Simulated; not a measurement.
Runs of the program on TlBi2. Symmetry: P6/mmm, No. 191, hexagonal system. The conventional cell has a = 5.709 Å, b = 5.709 Å, c = 3.394 Å, α = 90.00°, β = 90.00°, γ = 120.00°. Bi (site symmetry -6m2) has 5 Bi at 3.30 to 3.39 Å and 6 Tl at 3.71 Å as nearest neighbours. Around Tl (site symmetry 6/mmm) lie 2 Tl at 3.39 Å and 12 Bi at 3.71 Å. The cell is a database's computed one.

| task | level | spin | cell | k mesh | cutoff (eV) | atoms under strain | points for each segment of the path | gap on the mesh (eV) | pressure (GPa) | relaxed volume (Å³/atom) |
| --- | --- | --- | --- | --- | --- | --- | --- | --- | --- | --- |
| relaxation of cell and atoms | PBEsol+D3(BJ) | off | relaxed | 6 × 6 × 8 | 420 | - | - | - | 0.0 | (b) |
| elastic constants | LDA | off | as given | 5 × 5 × 6 | 420 | relaxed | - | none | -3.3 | - |
| relaxation of cell and atoms | revPBE+D4 | off | relaxed | 6 × 6 × 8 | 420 | - | - | - | 0.0 | 30.99 |
| band structure | r2SCAN | SOC, no magnetisation | as given | 5 × 5 × 6 | 500 | - | 14 | none | 0.8 | - |
| phonons | LDA | off | as given | 5 × 5 × 6 | 420 | - | - | none | - | - |
| relaxation of cell and atoms | RPBE+D4 | off | relaxed | 6 × 6 × 8 | 420 | - | - | none | 0.0 | 30.92 |
| relaxation of cell and atoms | RPBE+D3(BJ) | off | relaxed | 6 × 6 × 8 | 420 | - | - | - | 0.0 | 23.08 |
| relaxation of cell and atoms | PBEsol+D4 | off | relaxed | 6 × 6 × 8 | 420 | - | - | - | 0.0 | (a) |
| relaxation of cell and atoms | BLYP+D3(BJ) | off | relaxed | 6 × 6 × 8 | 420 | - | - | - | 0.0 | 31.41 |
| relaxation of cell and atoms | revPBE+D3(BJ) | off | relaxed | 6 × 6 × 8 | 420 | - | - | - | 0.0 | 30.43 |
| relaxation of cell and atoms | BLYP+D4 | off | relaxed | 6 × 6 × 8 | 420 | - | - | none | 0.0 | (c) |

Alike in all rows: potentials or basis built-in PAW; smearing fermi-dirac 0.05 eV.

Question: Estimate the missing entries.

Answer: (a) 29.64; (b) 28.97; (c) 32.18.

Caveats: the PAW data sets come from PBE, with cores solved anew for the run's functional, which leaves a small shift of forces and pressure; spin-orbit coupling is left out, which moves the levels of the heavy elements (some runs); the plane-wave basis is chosen anew once the cell has moved, so the energies of steps on either side of that aren't comparable (some runs); pairwise dispersion overbinds metals, which lowers pressure and volume (some runs); the cell is more than 3 GPa from zero pressure, which shifts response properties (some runs); elastic constants of metals need much finer meshes, so these are rough (some runs); the volume moved by over 15 % (some runs).

A k mesh can miss the band edges, and rows without SOC leave out spin-orbit coupling on Bi, Tl.

A gap of «none» marks a metal or a gap under the smearing width.

Runs at the PBE level aren't shown here.

Cost: 11 timed runs behind this took 5.8 to 76 s of wall time each (median 9.4 s), on 2 threads of Intel Xeon Platinum 8259CL (Skylake/Cascade Lake) or Intel Xeon Platinum 8488C (Sapphire Rapids). Of these: BLYP+D4 cell relaxation, 5.8 s; BLYP+D3(BJ) cell relaxation, 7.9 s; revPBE+D3(BJ) cell relaxation, 9.2 s; RPBE+D4 cell relaxation, 9.8 s; RPBE+D3(BJ) cell relaxation, 16 s; r2SCAN band structure with spin-orbit coupling, 76 s. Launch command: `dft run input.yaml --threads 2 --pin off --max-ram 5632MiB --backend cpu --events-out ev --progress --plain --runs-dir out`. Each time covers all that its run computed. The hosts were shared, and the program was a development build.
